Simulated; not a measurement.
SnP, DFT, PBEsol, PAW with the program's default frozen-core files, scalar-relativistic, run on 1 thread of Intel(R) Xeon(R) 6975P-C (Granite Rapids) on a shared host.

The cell is COD entry 4343767, as deposited and not checked against the literature; nothing was relaxed. The listed cell was then made from it by scaling, straining or moving an atom.

Command: `dft run input.yaml --threads 1 --pin off --max-ram 3072MiB --backend cpu --events-out ev --progress --plain --runs-dir out`

```yaml
crystal:
  lattice:
    - [-1.939985, 1.91017, 2.9815]
    - [1.91017, -1.939985, 2.9815]
    - [1.92083, 1.92083, -3.000655]
  atoms:
    - { symbol: Sn, position: [0.0, 0.0, 0.0] }
    - { symbol: P, position: [0.428, 0.428, 0.0] }
kpoints:
  mp_grid: { grid: [13, 13, 13] }
scf:
  occupations: { method: fermi_dirac, width: 0.05 }
hamiltonian:
  xc: pbesol
  pseudopotentials: { kind: paw }
output:
  forces: true
  stress: true
  eigenvalues: true
  efg: { contact_densities: true }
  write_density: true
  write_potential: true
  elf: true
  volumetric_format: npy
```

(1) How large is the problem that the program sets up?

(2) Estimate the wall time and the peak memory.

(3) And the same cell and mesh by all-electron PAW (datasets made for this crystal), asked for forces, stress, eigenvalues, efg, on the same hardware?

Results:

(1) 595 irreducible k-points, 853 plane waves at Γ, 14 bands.

(2) 32 s of wall time for 7 SCF iterations, with a peak of 0.71 GiB. Times on shared machines scatter by tens of per cent.

(3) 57 s, peak memory 1.3 GiB.
